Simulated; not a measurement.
MoSeS, a slab with vacuum:

```
CELL_PARAMETERS angstrom
3.24981 0.00000 0.00000
-1.62490 2.81442 0.00000
0.00000 0.00000 22.18204
ATOMIC_POSITIONS crystal
Mo 0.66667 0.33333 0.45028
Mo 0.33333 0.66667 0.15159
Se 0.33333 0.66667 0.37457
Se 0.33333 0.66667 0.52594
S 0.66667 0.33333 0.22068
S 0.66667 0.33333 0.08254
```

Base run:

| Item | Value |
| --- | --- |
| Program | unnamed code |
| Functional | PBEsol |
| Potentials or basis | built-in PAW |
| Cutoff | 420 eV (not typed: the program's choice for these potentials) |
| k mesh | 9 × 9 × 2 |
| Occupations | fermi-dirac, width 0.05 eV |
| Spin | no spin polarisation |
| Hubbard terms | Mo d U = 4 eV |

Its results: band gap on the k mesh 0.45 eV, direct; largest force 0.187 eV/Å.

The run is repeated on the same cell with these changes: hubbard terms from Mo d U = 4 eV to Mo d U = 3 eV. What comes out?

Band gap on the k mesh 0.54 eV, direct; largest force 0.176 eV/Å.

Caveats: the PAW data sets come from PBE, with cores solved anew for the run's functional, which leaves a small shift of forces and pressure.

Run times: of two timed runs behind this (PBEsol+U band structure; inputs of 6 atoms), the shorter took 53 s of wall time and the longer 97 s, on 2 threads of Arm Neoverse V2. The hosts were shared, and the program was a development build.
